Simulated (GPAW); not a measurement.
V:

```xyz
1
Lattice="-1.5144 1.5144 1.5144 1.5144 -1.5144 1.5144 1.5144 1.5144 -1.5144" Properties=species:S:1:pos:R:3 pbc="T T T"
V     0.0000    0.0000    0.0000
```

```yaml
Program: GPAW 26.7.0
Task: relaxation of cell and atoms
Functional: LDA
Potentials_or_basis: the program's PAW data sets (release 1.2.1) made for this functional
Cutoff: 600 eV
Basis: pw
k_mesh: 12 × 12 × 12
Occupations: fermi-dirac, width 0.05 eV
Spin: collinear spin, ferromagnetic start
Starting_moments: "[2.0] μB"
```

At the start: pressure -17.1 GPa; volume 13.89 Å³/atom.

Where does the relaxation end?

Over 4 steps the energy falls by 77.9 meV/atom and the volume is 12.55 Å³/atom (-9.6 %); space group Im-3m (No. 229, to 0.05 Å); moment 0.00 μB per cell.

Step by step:
```csv
step,energy change (eV),largest force (eV/Å),pressure (GPa),volume (Å³)
1,0.0000,0.0000,-17.10,13.89
2,-0.0662,0.0000,-7.15,13.04
3,-0.0779,0.0000,0.65,12.51
4,-0.0779,0.0000,-0.02,12.55
```

Final structure:
```cif
data_structure
_symmetry_space_group_name_H-M 'P 1'
_symmetry_Int_Tables_number 1
_cell_length_a 2.5358
_cell_length_b 2.5358
_cell_length_c 2.5358
_cell_angle_alpha 109.471
_cell_angle_beta 109.471
_cell_angle_gamma 109.471
_cell_volume 12.55
loop_
_atom_site_label
_atom_site_type_symbol
_atom_site_fract_x
_atom_site_fract_y
_atom_site_fract_z
_atom_site_occupancy
V1 V 0.00000 0.00000 0.00000 1
```

Caveat: each step starts from the last one's moments, so a moment once lost doesn't come back; the real-space grid changes only in steps as the cell moves.

The LDA cell relaxation behind this took 53 s of wall time on one thread of Arm Neoverse V2. The host was shared with other jobs, which can slow a run.
